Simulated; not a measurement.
# Cd2TeSe: the cost of one run

Computed with an electronic-structure code (DFT PBE, scalar-relativistic, plane waves, PAW, unless a step's input says otherwise).

**1. The starting structure**

The structure is tetragonal, space group P-4m2 (No. 115). The conventional cell has a = 4.500 Å, b = 4.500 Å, c = 6.326 Å, α = 90.00°, β = 90.00°, γ = 90.00°. Cd (site symmetry 2mm) is surrounded by 2 Se at 2.69 Å and 2 Te at 2.82 Å. Te (site symmetry -4m2) is surrounded by 4 Cd at 2.82 Å. Around Se (site symmetry -4m2) lie 4 Cd at 2.69 Å.

Coordinates:

```
Cd Te Se
1.0
     4.49985    0.00000    0.00000
     0.00000    4.49985    0.00000
     0.00000    0.00000    6.32643
Cd Te Se
2 1 1
Direct
  0.50000 0.00000 0.76768
  0.00000 0.50000 0.23232
  0.00000 0.00000 0.50000
  0.50000 0.50000 0.00000
```

The start is a polymorph listed in a database, not an invented cell.

**2. The guess as it stands, on a coarse mesh**

Contents of input.yaml:

```yaml
crystal:
  lattice:
    - [4.49985266, 0.0, 0.0]
    - [0.0, 4.49985266, 0.0]
    - [0.0, 0.0, 6.32643318]
  atoms:
    - { symbol: Cd, position: [0.5, 0.0, 0.76768488] }
    - { symbol: Cd, position: [0.0, 0.5, 0.23231512] }
    - { symbol: Te, position: [0.0, 0.0, 0.5] }
    - { symbol: Se, position: [0.5, 0.5, 0.0] }
basis:
  ecutwfc: 420
kpoints:
  mp_grid: { grid: [4, 4, 4] }
hamiltonian:
  xc: pbe
scf:
  occupations: { method: gaussian, width: 0.1 }
  lower_state_search: "off"
output:
  forces: true
  stress: true
  eigenvalues: true
```

On the command line:

```sh
dft run input.yaml --threads 1 --pin off --max-ram 2560MiB --backend cpu --events-out ev --progress --plain --runs-dir out
```

**Question.** How long does this run take on 1 thread of Arm Neoverse V2, shared host, and how much memory does it need?

About 7.1 s, with a peak of 0.38 GiB.
